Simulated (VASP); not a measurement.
# NaCrO2 under changes of volume

One of the cells (10.379 Å³/atom); the others are scaled copies at fixed shape and fractional positions:

```
Cr Na O
1.0
     1.50531    0.86909    5.28891
    -1.50531    0.86909    5.28891
     0.00000   -1.73818    5.28891
Cr Na O
1 1 2
Direct
  0.00000 0.00000 0.00000
  0.50000 0.50000 0.50000
  0.73280 0.73280 0.73280
  0.26720 0.26720 0.26720
```

The cell is a database's computed one.

* Program: VASP 6.6.1
* Functional: PBE
* Potentials or basis: VASP PAW PBE potentials, release 64 (Cr_pv, Na_pv, O)
* Cutoff: 520 eV
* k mesh: 10 × 10 × 10
* Occupations: fermi-dirac, width 0.05 eV
* Spin: collinear spin, ferromagnetic start
* Starting moments: [3.0, 0.0, 0.0, 0.0] μB

```tsv
volume (Å³/atom)	energy over the lowest point (meV/atom)	pressure (GPa)	gap on the mesh (eV)	largest force (eV/Å)
9.565	45.39	17.2	1.12	0.553
9.768	26.29	12.6	1.20	0.352
9.972	?	?	?	?
10.379	0.07	1.4	1.39	0.159
10.582	0.00	-1.6	1.45	0.302
10.786	3.56	-4.3	1.50	0.434
```

**Question.** What does the run at 9.972 Å³/atom give?

**Answer.** Energy over the lowest point 12.73 meV/atom; pressure 8.4 GPa; gap on the mesh 1.26 eV; largest force 0.167 eV/Å.

Worked out: A Birch-Murnaghan fit of order 3 (a polynomial in V^(-2/3)) to the other rows has its minimum at 10.48 Å³/atom with B0 = V·E''(V) = 154 GPa and B' = 4.6 at fixed shape and positions, which overstates the stiffness. It gives 12.70 meV/atom at 9.972 Å³/atom, against the run's 12.73, and -dE/dV = 8.6 GPa, against 8.4. A straight line through the other rows of the gap, of slope 3.16 eV per unit of ln V, gives 1.26 eV, against the run's 1.26.

Energies are extrapolated to zero smearing.

Caveats: a cell with one magnetic atom can't hold antiferromagnetic order, which such compounds often take.

A mesh can miss the band edges.

Timing: 6 timed runs behind this (PBE equation of state; inputs of 4 atoms) took 10 to 16 min of wall time each (median 15 min), on one MPI rank of Intel Xeon Platinum 8259CL (Skylake/Cascade Lake). Launch command: `mpirun -np 1 vasp_std > vasp.out`. The hosts were shared with other jobs, which can slow a run.
